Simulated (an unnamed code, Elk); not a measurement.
## Do Elk and the unnamed code agree on ZrC (Fm-3m)?

```yaml
crystal:
  lattice:
    - [0.00000, 2.36500, 2.36500]
    - [2.36500, 0.00000, 2.36500]
    - [2.36500, 2.36500, 0.00000]
  atoms:
    - { symbol: Zr, position: [0.50000, 0.50000, 0.50000] }
    - { symbol: C, position: [0.00000, 0.00000, 0.00000] }
```

Cell and positions are as listed in the database, not relaxed. Both programs use PBEsol, scalar-relativistic bands, a 10×10×10 mesh for the density and a 16×16×16 mesh for the levels. Elk 11.2.3 with local patches: APW+lo, RKmax 7.5, extra and conduction local orbitals on the fine mesh. The unnamed code: LAPW with a basis error target of 1 meV/atom.

(1) How do the interband spectra along x compare, as means of ε₂ over windows of 3 eV (independent particles; Gaussian lines of σ = 0.15 eV in the unnamed code, Lorentzian lines of half width 0.11 eV in Elk)?

Answers

(1) 

| window (eV) | Elk | unnamed code | unnamed code/Elk |
| --- | --- | --- | --- |
| 3 to 6 | 10.28 | 10.43 | 1.02 |
| 6 to 9 | 7.07 | 7.19 | 1.02 |
| 9 to 12 | 3.70 | 3.69 | 1.00 |
| 12 to 15 | 1.48 | 1.44 | 0.97 |
| 15 to 18 | 1.29 | 1.30 | 1.01 |
| 18 to 21 | 0.49 | 0.46 | 0.95 |
| 21 to 24 | 0.44 | 0.43 | 0.98 |

Lorentzian tails move some weight between windows, most of all next to a gap or a strong peak.

Limits of these numbers: cell far from its zero-pressure volume under this functional; the listed cell is idealised, measured hot or off later refinements; these sums move with the mesh, by several per cent and more for small sheets; Fermi surface not resolved by the mesh.

Wall-clock times with 2 atoms in the input: PBEsol band structure in the unnamed code, 66 s on one thread of AMD EPYC 7R43 (Zen 3). The hosts were shared, so the times are rough. The unnamed code was a development build.
